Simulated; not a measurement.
What moves the field gradients of TiH₈N₂F₆?

Cell of run 1: a Materials Project structure (computed, not necessarily an observed phase).

Space group P-3m1 (No. 164); a = 5.8237, c = 4.8865 Å, γ = 120.00°.

```csv
site,Wyckoff,site symmetry,x,y,z
Ti,1a,-3m.,0.0000,0.0000,0.0000
H2,6i,.m.,0.1413,0.5706,0.2358
H5,2d,3m.,0.6667,0.3333,0.4828
N,2d,3m.,0.3333,0.6667,0.3058
F,6i,.m.,0.8434,0.1566,0.2165
```

One atom of each set is listed.

Relaxed positions (PBE, cell held):

Ti (0.0000, 0.0000, 0.0000)
H2 (0.1407, 0.5704, 0.2486)
H5 (0.6667, 0.3333, 0.4715)
N (0.3333, 0.6667, 0.3178)
F (0.8441, 0.1559, 0.2147)

All runs are DFT with the program (plane waves and PAW, scalar-relativistic unless spin–orbit coupling is named, Γ-centred meshes, Fermi–Dirac smearing where given) in this cell.

Run 1: PBE, atoms as given; 420 eV, 5×5×5 k-points, smearing 0.02 eV.
Run 2: PBE, atoms relaxed; 420 eV, 5×5×5 k-points, smearing 0.02 eV.
Run 3: r2SCAN, at the relaxed atoms; 500 eV, 5×5×5 k-points, smearing 0.02 eV.
Run 4: PBE, gradients read without the response of the cores, at the relaxed atoms; 420 eV, 5×5×5 k-points, smearing 0.02 eV.

| run | Ti V_zz (η) | H2 V_zz (η) | H5 V_zz (η) | N V_zz (η) | F V_zz (η) |
| --- | --- | --- | --- | --- | --- |
| 1 | 1.35 (0.00) | 3.12 (0.02) | 3.00 (0.00) | <0.005 (–) | 4.85 (0.34) |
| 2 | 1.51 (0.00) | 3.09 (0.03) | 3.06 (0.00) | -0.13 (0.00) | 4.72 (0.35) |
| 3 | ? | ? | ? | ? | ? |
| 4 | 1.55 (0.00) | 3.09 (0.03) | 3.06 (0.00) | -0.14 (0.00) | 4.84 (0.35) |

V_zz in 10²¹ V/m².

Task: Estimate the row of run 3.

Result: Ti: 1.48 (0.00); H2: 3.02 (0.03); H5: 2.98 (0.00); N: -0.16 (0.00); F: 4.89 (0.30). It lies nearest to run 4, from whose tensors on these sites it differs by 0.14 at most (largest principal value of the difference, on F). Taken one at a time, the functional (r2SCAN with its higher cutoff) moves the tensors on these sites by up to 0.18 (largest principal value of the change, on F), the positions of the atoms (as given or relaxed) by 0.16 (Ti), the response of the cores by 0.12 (F).

The lattice is static: at room temperature ammonium may turn and average the couplings of its hydrogen. In run 3 the atoms aren't at the calculated equilibrium (largest force 0.32 eV/Å).

Timing: 4 timed runs behind this (inputs of 17 atoms) needed 8.9 to 22 s of wall time each, on one thread of AMD EPYC 7R13 (Zen 3). Launch command: `dft run input.yaml --threads 1 --pin off --max-ram 2560MiB --backend cpu --events-out ev --progress --plain --runs-dir out`. The hosts were shared, and the program was a development build.
